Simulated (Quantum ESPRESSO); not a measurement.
# TaS2 (P-3m1) in Quantum ESPRESSO: settings compared, part 2 of 3

Quantum ESPRESSO 7.5. Earlier steps stand in the parts before.

## (4) Single point, PBE+U, collinear spin, ferromagnetic start

File pw.in:

```
&CONTROL
  calculation = 'scf'
  prefix = 'pwscf'
  outdir = './tmp'
  pseudo_dir = './pseudo'
  tprnfor = .true.
  tstress = .true.
  disk_io = 'nowf'
/
&SYSTEM
  ibrav = 0
  nat = 3
  ntyp = 2
  ecutwfc = 132
  nbnd = 31
  input_dft = 'pbe'
  occupations = 'smearing'
  smearing = 'gaussian'
  degauss = 0.00367493
  nspin = 2
  starting_magnetization(1) = 0.037
  starting_magnetization(2) = 0
/
&ELECTRONS
  conv_thr = 1.2d-07
  electron_maxstep = 100
  mixing_beta = 0.7
  mixing_ndim = 20
/
ATOMIC_SPECIES
Ta   180.9479 Ta.upf
S     32.0600 S.upf
CELL_PARAMETERS angstrom
   3.3500014000    0.0000000000    0.0000000000
  -1.6750007000    2.9011863100    0.0000000000
   0.0000000000    0.0000000000    5.8599987400
ATOMIC_POSITIONS crystal
Ta     0.0000000000    0.0000000000    0.0000000000
S      0.3333333333    0.6666666667    0.2500000000
S      0.6666666667    0.3333333333    0.7500000000
K_POINTS automatic
7 7 3 0 0 0
HUBBARD {ortho-atomic}
U Ta-5d 6.0
```

Potentials or basis: PseudoDojo 0.4.1 SR LDA stringent.

Run with:

```sh
> OMP_NUM_THREADS=1 mpirun -n 2 pw.x -nk 2 -in pw.in > pw.out
```

pw.out:

```text
This program is part of the open-source Quantum ESPRESSO suite
     for quantum simulation of materials; please cite
         "P. Giannozzi et al., J. Phys.:Condens. Matter 21 395502 (2009);
         "P. Giannozzi et al., J. Phys.:Condens. Matter 29 465901 (2017);
         "P. Giannozzi et al., J. Chem. Phys. 152 154105 (2020);
     in publications or presentations arising from this work. More details at

     IMPORTANT: XC functional enforced from input :
     Exchange-correlation= PBE
                           (   1   4   3   4   0   0   0)
     Any further DFT definition will be discarded
     Please, verify this is what you really want

     Message from routine setup:
[... 7 lines left out ...]
     --------------------
     sticks:   dense  smooth     PW     G-vecs:    dense   smooth      PW
     Sum        1459    1459    409                78723    78723   11515

     Using Slab Decomposition

     bravais-lattice index     =            0
     lattice parameter (alat)  =       6.3306  a.u.
     unit-cell volume          =     384.3392 (a.u.)^3
     number of atoms/cell      =            3
     number of atomic types    =            2
     number of electrons       =        39.00
     number of Kohn-Sham states=           31
     kinetic-energy cutoff     =     132.0000  Ry
     charge density cutoff     =     528.0000  Ry
     scf convergence threshold =      1.2E-07
     mixing beta               =       0.7000
     number of iterations used =           20  plain     mixing
     Exchange-correlation= PBE
                           (   1   4   3   4   0   0   0)
     Hubbard projectors: ortho-atomic
     Hubbard parameters of DFT+U (Dudarev formulation) in eV:
     U(Ta-5d) =  6.0000

     Internal variables: lda_plus_u =T, lda_plus_u_kind = 0

     Internal variables: orbital_resolved =F, hub_pot_fix =F, apply_U = F

     celldm(1)=   6.330585  celldm(2)=   0.000000  celldm(3)=   0.000000
     celldm(4)=   0.000000  celldm(5)=   0.000000  celldm(6)=   0.000000

     crystal axes: (cart. coord. in units of alat)
               a(1) = (   1.000000   0.000000   0.000000 )
               a(2) = (  -0.500000   0.866025   0.000000 )
               a(3) = (   0.000000   0.000000   1.749253 )

     reciprocal axes: (cart. coord. in units 2 pi/alat)
               b(1) = (  1.000000  0.577350 -0.000000 )
               b(2) = (  0.000000  1.154701  0.000000 )
               b(3) = (  0.000000 -0.000000  0.571673 )

     PseudoPot. # 1 for Ta read from file:
     Ta.upf
     Pseudo is Norm-conserving + core correction, Zval = 27.0
     Generated using ONCVPSP code by D. R. Hamann
     Using radial grid of 1432 points,  8 beta functions with:
                l(1) =   0
                l(2) =   0
                l(3) =   1
                l(4) =   1
                l(5) =   2
                l(6) =   2
                l(7) =   3
                l(8) =   3

     PseudoPot. # 2 for S  read from file:
     S.upf
     Pseudo is Norm-conserving + core correction, Zval =  6.0
     Generated using ONCVPSP code by D. R. Hamann
     Using radial grid of 1132 points,  6 beta functions with:
                l(1) =   0
                l(2) =   0
                l(3) =   1
                l(4) =   1
                l(5) =   2
                l(6) =   2

     atomic species   valence    mass     pseudopotential
     Ta               27.00   180.94790     Ta( 1.00)
     S                 6.00    32.06000     S ( 1.00)

     Starting magnetic structure
     atomic species   magnetization
     Ta              0.037
     S               0.000

     12 Sym. Ops., with inversion, found

[... 87 lines left out ...]
     ethr =  1.00E-02,  avg # of iterations =  6.8

     =================== HUBBARD OCCUPATIONS ===================
     ------------------------ ATOM    1 ------------------------
     Tr[ns(  1)] (up, down, total) =   2.20845  0.85284  3.06128
     Atomic magnetic moment for atom   1 =   1.35561
     SPIN  1
     eigenvalues:
       0.395  0.395  0.454  0.482  0.482
     eigenvectors (columns):
      -0.000  0.000 -1.000 -0.000 -0.000
       0.367  0.440 -0.000 -0.658  0.488
       0.440 -0.367 -0.000 -0.488 -0.658
       0.630 -0.525 -0.000  0.341  0.460
[... 10 lines left out ...]
     eigenvectors (columns):
       1.000 -0.000  0.000 -0.000  0.000
       0.000  0.335 -0.469 -0.736 -0.356
       0.000  0.469  0.335 -0.356  0.736
      -0.000 -0.665 -0.474 -0.251  0.519
      -0.000 -0.474  0.665 -0.519 -0.251
     occupation matrix ns (before diag.):
       0.106  0.000  0.000  0.000  0.000
       0.000  0.212  0.000 -0.000  0.072
       0.000  0.000  0.212  0.072  0.000
       0.000 -0.000  0.072  0.161 -0.000
       0.000  0.072  0.000 -0.000  0.161

     Number of occupied Hubbard levels =    3.0613

     Threshold (ethr) on eigenvalues was too large:
     Diagonalizing with lowered threshold

     Davidson diagonalization with overlap
     ethr =  8.20E-04,  avg # of iterations =  1.3

     total energy              =    -693.55156346 Ry
     estimated scf accuracy    <       0.32072990 Ry
[... 264 lines left out ...]
     iteration # 28     ecut=   132.00 Ry     beta= 0.70
     Davidson diagonalization with overlap
     ethr =  9.79E-09,  avg # of iterations =  2.3

     Magnetic moment per site  (integrated on atomic sphere of radius R)
     atom   1 (R=0.299)  charge= 23.3781  magn=  0.5820
     atom   2 (R=0.299)  charge=  4.3357  magn= -0.0264
     atom   3 (R=0.299)  charge=  4.3357  magn= -0.0264

     End of self-consistent calculation

     =================== HUBBARD OCCUPATIONS ===================
     ------------------------ ATOM    1 ------------------------
     Tr[ns(  1)] (up, down, total) =   2.32303  1.27254  3.59557
     Atomic magnetic moment for atom   1 =   1.05049
     SPIN  1
     eigenvalues:
       0.295  0.295  0.434  0.434  0.864
     eigenvectors (columns):
      -0.000 -0.000  0.000  0.000  1.000
      -0.233 -0.365 -0.897  0.086  0.000
      -0.365  0.233 -0.086 -0.897  0.000
       0.759 -0.486 -0.041 -0.431  0.000
       0.486  0.759 -0.431  0.041  0.000
     occupation matrix ns (before diag.):
       0.864  0.000  0.000  0.000  0.000
       0.000  0.408  0.000 -0.000  0.054
[... 6 lines left out ...]
     eigenvectors (columns):
       1.000 -0.000  0.000 -0.000  0.000
       0.000  0.350 -0.493 -0.683 -0.410
      -0.000  0.493  0.350 -0.410  0.683
      -0.000 -0.650 -0.461 -0.311  0.518
      -0.000 -0.461  0.650 -0.518 -0.311
     occupation matrix ns (before diag.):
       0.137  0.000  0.000  0.000  0.000
       0.000  0.315  0.000 -0.000  0.110
       0.000  0.000  0.315  0.110  0.000
       0.000 -0.000  0.110  0.253 -0.000
       0.000  0.110  0.000 -0.000  0.253

     Number of occupied Hubbard levels =    3.5956

 ------ SPIN UP ------------

          k = 0.0000 0.0000 0.0000 (  9899 PWs)   bands (ev):

   -57.2278 -23.6412 -23.6412 -23.4935  -9.4834  -9.4485  -9.2677  -9.2677
    -9.1471  -9.1471  -9.1157  -2.9093  -0.6731   4.2396   8.0863   8.0863
    10.7964  10.9591  11.5363  11.5363  12.7579  12.7579  16.4338  16.4338
    17.1918  17.6135  21.0721  21.0721  23.6590  24.3747  25.6590
[... 122 lines left out ...]
   -57.2051 -23.9276 -23.7077 -23.4380  -9.4679  -9.4647  -9.2716  -9.2601
    -9.1548  -9.1485  -9.1062  -1.0758  -0.4902   5.5347   7.0483   7.3269
     8.1653   9.1714  10.1636  10.7609  13.9462  15.1025  16.8642  17.0284
    18.0797  18.6874  19.5194  22.0368  22.4294  23.3753  25.1999

          k =-0.1429 0.4124-0.1906 (  9838 PWs)   bands (ev):

   -57.2078 -23.8816 -23.7253 -23.4423  -9.4691  -9.4636  -9.2700  -9.2621
    -9.1535  -9.1491  -9.1071  -1.0004  -0.8045   6.2624   6.8494   7.3006
     8.0632   8.9282   9.5361  11.7424  13.4918  14.8664  16.1550  17.7530
    18.7778  19.2956  20.5010  21.7571  22.0078  23.0882  24.5313

 ------ SPIN DOWN ----------

          k = 0.0000 0.0000 0.0000 (  9899 PWs)   bands (ev):

   -56.9255 -23.2635 -23.2635 -22.7913  -9.3710  -9.3399  -9.2069  -9.2069
    -8.9794  -8.9794  -8.8826  -2.8331  -0.6975   5.8858   8.3481   8.3481
    10.9980  11.4723  11.4723  14.1304  14.1304  14.5309  16.6491  16.6491
    17.5298  18.0557  21.2040  21.2040  23.9910  24.9814  26.0839
[... 122 lines left out ...]
   -56.9130 -23.5445 -23.3286 -22.7324  -9.3553  -9.3552  -9.2107  -9.1993
    -8.9866  -8.9809  -8.8757  -1.0242  -0.5035   5.9821   7.1662   8.4458
     8.5164   9.4580  10.1755  12.9714  16.1514  16.5695  17.3556  17.5632
    18.4225  19.1921  19.8362  22.2810  22.6685  23.5867  25.2616

          k =-0.1429 0.4124-0.1906 (  9838 PWs)   bands (ev):

   -56.9170 -23.4966 -23.3453 -22.7368  -9.3565  -9.3541  -9.2092  -9.2012
    -8.9854  -8.9814  -8.8763  -0.9739  -0.7798   6.6593   7.0618   8.2672
     8.8188   9.2541   9.6364  13.9330  15.1175  16.1322  17.2067  18.2341
    19.1028  19.6303  20.7881  21.9172  22.2853  23.2956  24.7158

     the Fermi energy is    12.4221 ev

!    total energy              =    -693.70409422 Ry
     estimated scf accuracy    <       0.00000004 Ry
     smearing contrib. (-TS)   =      -0.00000000 Ry
     internal energy E=F+TS    =    -693.70409422 Ry

     The total energy is F=E-TS. E is the sum of the following terms:
     one-electron contribution =    -583.52154147 Ry
     hartree contribution      =     324.04380709 Ry
     xc contribution           =    -118.21897510 Ry
     ewald contribution        =    -316.42724438 Ry
     Hubbard energy            =       0.41985964 Ry

     total magnetization       =     1.00 Bohr mag/cell
     absolute magnetization    =     1.23 Bohr mag/cell

     convergence has been achieved in  28 iterations

     Forces acting on atoms (cartesian axes, Ry/au):

     atom    1 type  1   force =     0.00000000    0.00000000    0.00000000
     atom    2 type  2   force =     0.00000000    0.00000000    0.05028770
     atom    3 type  2   force =     0.00000000   -0.00000000   -0.05028770

     Total force =     0.071118     Total SCF correction =     0.000038

     Computing stress (Cartesian axis) and pressure

          total   stress  (Ry/bohr**3)                   (kbar)     P=      182.65
   0.00140215   0.00000000   0.00000000          206.26        0.00        0.00
   0.00000000   0.00140215  -0.00000000            0.00      206.26       -0.00
   0.00000000  -0.00000000   0.00092051            0.00       -0.00      135.41

=------------------------------------------------------------------------------=
   JOB DONE.
=------------------------------------------------------------------------------=
```

It took 4.6 min on 2 MPI ranks of Arm Neoverse V2, shared host; peak memory 0.8 GiB.

Results:

* Free energy: -9438.3250 eV
* Pressure: 18.3 GPa
* Largest force: 1.293 eV/Å
* Band gap on the k mesh: 0.76 eV, indirect (least direct gap 0.87 eV)
* Net moment: 1.00 μB per cell
* Absolute moment: 1.23 μB per cell
* Site moments: Ta +0.58; S -0.03 μB
* Valence electrons inside the program's atomic spheres: Ta 23.38; S 4.34

Forces in eV/Å, atoms in the order of the input:
```
Ta   0.000  0.000  0.000
S    0.000  0.000  1.293
S    0.000  0.000 -1.293
```

Levels at points of the mesh, in eV from the valence-band top:
Spin up:
```
           k point  band 18  band 19  band 20  band 21  band 22  band 23
(0.00, 0.00, 0.00)    -1.02    -0.44    -0.44     0.78     0.78     4.45
```
Spin down:
```csv
k point,band 15,band 16,band 17,band 18,band 19,band 20,band 21,band 22,band 23,band 24
"(0.00, 0.00, 0.00)",-3.63,-3.63,-0.98,-0.51,-0.51,2.15,2.15,2.55,4.67,4.67
```

Eigenvalues of the final occupation matrices:
| site | spin | trace | eigenvalues |
| --- | --- | --- | --- |
| Ta 1 5d | 1 | 2.32 | 0.30 0.30 0.43 0.43 0.86 |
| Ta 1 5d | 2 | 1.27 | 0.14 0.17 0.17 0.40 0.40 |

Caveat: the potentials were made for another functional, which shifts forces and pressure; spin-orbit coupling is left out, which moves the levels of the heavy elements; an odd mesh through Γ misses points on the zone boundary, where band edges often lie; this functional lacks dispersion, which binds the layers, so the pressure and a relaxed spacing across them are unreliable.

(Part 2 of 3 ends here.)
